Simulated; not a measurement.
# KBS4Cl4O12 — Cl-37 nuclear quadrupole resonance

Cell: a refined structure from the COD, its atoms then relaxed with PBE in this cell.

```cif
data_KBS4Cl4O12
_symmetry_space_group_name_H-M 'Cc'
_symmetry_Int_Tables_number 9
_cell_length_a 8.1468
_cell_length_b 20.0851
_cell_length_c 10.5130
_cell_angle_alpha 90.000
_cell_angle_beta 109.317
_cell_angle_gamma 90.000
loop_
_atom_site_label
_atom_site_type_symbol
_atom_site_symmetry_multiplicity
_atom_site_Wyckoff_symbol
_atom_site_fract_x
_atom_site_fract_y
_atom_site_fract_z
K K 4 a 0.3130 0.0825 0.5954
B B 4 a 0.3827 0.6194 0.9979
S5 S 4 a 0.7145 0.2219 0.0628
S6 S 4 a 0.4737 0.6447 0.7765
S7 S 4 a 0.6495 0.0187 0.9551
S8 S 4 a 0.1802 0.0933 0.2023
Cl13 Cl 4 a 0.4648 0.2410 0.9477
Cl14 Cl 4 a 0.7344 0.1735 0.6488
Cl15 Cl 4 a 0.7662 0.9507 0.8706
Cl16 Cl 4 a 0.3772 0.1598 0.2631
O21 O 4 a 0.7664 0.1772 0.9603
O22 O 4 a 0.3076 0.7842 0.0788
O23 O 4 a 0.7142 0.1848 0.1795
O24 O 4 a 0.4252 0.5983 0.8776
O25 O 4 a 0.5483 0.6027 0.6990
O26 O 4 a 0.5620 0.7038 0.8409
O27 O 4 a 0.8064 0.0608 0.0442
O28 O 4 a 0.5807 0.9831 0.0448
O29 O 4 a 0.5355 0.0584 0.8479
O30 O 4 a 0.5361 0.6404 0.1127
O31 O 4 a 0.2254 0.0436 0.1209
O32 O 4 a 0.1407 0.0733 0.3207
```

One atom of each set is listed; the run and its k-mesh use a cell of 44 atoms with edges of 10.84, 10.84, 10.51 Å.

Computed with an electronic-structure code: DFT, PBE, plane waves and PAW, scalar-relativistic, 420 eV cutoff, Γ-centred 3×3×2 k-points, Fermi–Dirac smearing 0.02 eV.

Cl-37: I = 3/2, Q = -63.93 mb (year-2017 value). Static lattice, zero field.

Question: At which frequencies do the Cl-37 NQR lines lie?

Answer: For I = 3/2 there is one line, ν = (|C_Q|/2)(1 + η²/3)^½.

```
site  atoms  V_zz (10²¹ V/m²)  C_Q (MHz)     η  line frequencies (MHz)
Cl13      2              37.9      -58.5  0.03                    29.3
Cl14      2              37.4      -57.8  0.05                    28.9
Cl15      2              38.3      -59.2  0.04                    29.6
Cl16      2              38.2      -59.0  0.04                    29.5
```

Question: And for Cl-35 (I = 3/2, Q = -81.12 mb) on Cl15?

Answer: C_Q scales with Q to -75.2 MHz, with lines at 37.6 MHz.

At Cl13, Cl14, Cl15 and Cl16 V_zz points along its bond to S (within 2°) in each case.

The relaxation (15 steps) took 4.4 min of wall time (16 min of CPU time) and 3.6 GiB at its peak, on 4 threads of Intel Xeon 6975P-C (Granite Rapids) (x86_64; 48 cores open to the job, memory cap 8.0 GiB, no GPU), a shared host with a load of 0.4 a core.
